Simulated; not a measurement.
## Band structure of ZrHg3

```xyz
4
Lattice="4.3652 0.0000 0.0000 0.0000 4.3652 0.0000 0.0000 0.0000 4.3652" Properties=species:S:1:pos:R:3 pbc="T T T"
Zr    0.0000    0.0000    0.0000
Hg    0.0000    2.1826    2.1826
Hg    2.1826    0.0000    2.1826
Hg    2.1826    2.1826    0.0000
```

Atoms are numbered in the order listed.

Conventional cell: a = 4.365 Å, b = 4.365 Å, c = 4.365 Å, α = 90.00°, β = 90.00°, γ = 90.00°. Zr (atom 1) has 12 Hg at 3.09 Å as nearest neighbours. Hg (atom 2) is surrounded by 4 Zr at 3.09 Å and 8 Hg at 3.09 Å.

The cell comes from COD entry 1522700, which wasn't checked; take it as a given geometry.

No spin–orbit coupling, which matters for the heavy atoms here.

Method: DFT, PBE, all-electron LAPW, scalar-relativistic.

Numerical set-up: a Γ-centred 8×8×8 k mesh, Fermi–Dirac smearing of 0.05 eV, basis error target 0.5 meV/atom, no spin polarisation.

Points in fractions of the reciprocal vectors of this cell: Γ (0, 0, 0), X (0, 0.5, 0), M (0.5, 0.5, 0), R (0.5, 0.5, 0.5). The path joins them by straight lines in the order Γ–X–M–Γ–R–X–R–M; legs that retrace an earlier one aren't tabulated. Energies are in eV from the Fermi level.

(1) Metal or insulator at this level of theory?

(2) Tabulate bands 61 to 68, counted from the lowest band of the run, along the path.

Answers

(1) No gap opens: metallic or semimetallic.

(2) 
```
k (1/Å)  point  band 61  band 62  band 63  band 64  band 65  band 66  band 67  band 68
   0.00      Γ    -5.76    -0.90    -0.90     0.07     0.07     0.07     2.17     2.17
   0.10           -5.76    -1.40    -0.88     0.06     0.06     0.41     2.17     2.21
   0.21           -5.76    -2.28    -0.84     0.01     0.01     0.81     2.15     2.35
   0.31           -5.76    -3.21    -0.75    -0.10    -0.10     1.08     2.12     2.57
   0.41           -5.76    -4.13    -0.63    -0.24    -0.24     1.25     1.89     2.09
   0.51           -5.76    -4.99    -0.46    -0.38    -0.38     1.29     1.36     2.06
   0.62           -5.76    -5.75    -0.48    -0.48    -0.27     0.83     1.43     2.04
   0.72      X    -6.25    -5.76    -0.51    -0.51    -0.16     0.63     1.45     2.03
   0.82           -6.12    -5.80    -0.86    -0.47    -0.19     0.98     1.47     1.86
   0.93           -5.90    -5.83    -1.47    -0.37    -0.34     1.48     1.54     1.60
   1.03           -6.06    -5.46    -2.10    -0.66    -0.23     1.06     1.63     2.23
   1.13           -6.08    -5.03    -2.68    -1.18    -0.08     0.69     1.68     2.23
   1.23           -5.99    -4.53    -3.15    -1.83     0.05     0.41     1.67     2.31
   1.34           -5.94    -3.99    -3.47    -2.51     0.14     0.23     1.67     2.46
   1.44      M    -5.93    -3.59    -3.59    -2.96     0.17     0.17     1.67     2.53
   1.58           -5.99    -4.02    -3.55    -2.20     0.15     0.25     1.67     2.38
   1.73           -6.28    -4.05    -3.44    -1.18     0.09     0.49     1.67     1.98
   1.88           -6.13    -3.56    -3.21    -0.35     0.03     0.84     1.67     1.68
   2.02           -5.98    -2.84    -2.81     0.01     0.02     1.27     1.61     1.84
   2.17           -5.86    -2.26    -1.95     0.02     0.06     1.32     1.70     2.17
   2.31           -5.79    -1.50    -1.21     0.05     0.06     0.67     2.04     2.22
   2.46      Γ    -5.76    -0.90    -0.90     0.07     0.07     0.07     2.17     2.17
   2.64           -5.80    -1.48    -1.48    -0.39     0.62     0.62     2.11     2.11
   2.81           -5.85    -2.16    -2.16    -1.19     0.74     0.74     2.30     2.30
   2.99           -5.88    -2.59    -2.59    -1.83     0.25     0.25     2.59     2.59
   3.17           -5.91    -2.79    -2.79    -2.11    -0.25    -0.25     2.18     2.64
   3.35           -5.33    -2.83    -2.83    -2.00    -0.69    -0.69     0.85     2.50
   3.53           -3.93    -2.74    -2.74    -1.69    -1.07    -1.07    -0.65     2.32
   3.70      R    -2.67    -2.67    -2.67    -2.18    -1.25    -1.25    -1.25     2.25
   3.85           -3.61    -2.90    -2.65    -1.48    -1.24    -1.20    -0.82     2.24
   3.99           -4.62    -3.50    -2.57    -1.16    -1.11    -1.06     0.33     2.16
   4.14           -5.39    -4.26    -2.41    -0.90    -0.87    -0.74     1.49     2.00
   4.29           -5.91    -4.97    -2.13    -0.71    -0.63    -0.10     1.81     2.57
   4.43           -5.97    -5.56    -1.67    -0.59    -0.40     0.77     1.63     2.09
   4.58           -6.02    -5.83    -1.02    -0.53    -0.22     1.23     1.49     1.66
   4.72      X    -6.25    -5.76    -0.51    -0.51    -0.16     0.63     1.45     2.03
   5.74      R    -2.67    -2.67    -2.67    -2.18    -1.25    -1.25    -1.25     2.25
   5.84           -3.23    -2.77    -2.77    -1.55    -1.37    -1.11    -1.11     2.22
   5.94           -3.92    -2.99    -2.99    -1.69    -0.80    -0.80    -0.67     2.13
   6.05           -4.54    -3.20    -3.20    -2.06    -0.47    -0.47     0.27     2.01
   6.15           -5.08    -3.38    -3.38    -2.42    -0.18    -0.18     1.21     1.88
   6.25           -5.52    -3.50    -3.50    -2.71     0.02     0.02     1.77     2.08
   6.36           -5.82    -3.57    -3.57    -2.89     0.14     0.14     1.69     2.54
   6.46      M    -5.93    -3.59    -3.59    -2.96     0.17     0.17     1.67     2.53
```

The run behind this (4 atoms in its input) took 3.3 min on one thread of Arm Neoverse V2. The command was `dft run input.yaml --threads 1 --pin off --max-ram 3072MiB --backend cpu --events-out ev --progress --plain --runs-dir out`. The host was shared, and the program was a development build.
